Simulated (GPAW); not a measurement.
BaTaO3, 5 atoms in the cell. The structure is cubic, space group Pm-3m (No. 221). Conventional cell: a = 4.131 Å, b = 4.131 Å, c = 4.131 Å, α = 90.00°, β = 90.00°, γ = 90.00°. Ta (site symmetry m-3m) has 6 O at 2.07 Å as nearest neighbours. Around Ba (site symmetry m-3m) lie 12 O at 2.92 Å. Around O (site symmetry 4/mmm) lie 2 Ta at 2.07 Å. The cell comes from a database or a generator and needn't be the stable form of this composition.

```yaml
Program: GPAW 26.7.0
Task: single point
Functional: TB-mBJ
Potentials_or_basis: GPAW PAW data sets for LDA (gpaw-data 1.2.1)
Cutoff: 800 eV
Basis: pw
k_mesh: 6 × 6 × 6
Occupations: fermi-dirac, width 0.05 eV
Spin: no spin polarisation
Maxiter: 150
```

Potentials or basis: GPAW PAW data sets for LDA (gpaw-data 1.2.1), pw.

Run with:

```bash
$ OMP_NUM_THREADS=1 python run.py
```

Hardware: 1 thread of Arm Neoverse V1, with other jobs on the host.

Question: Estimate the wall time of this run.

Answer: It took 3.3 min on 1 thread of Arm Neoverse V1 (shared host), peak memory 0.48 GiB. Counts: scf iterations 36.
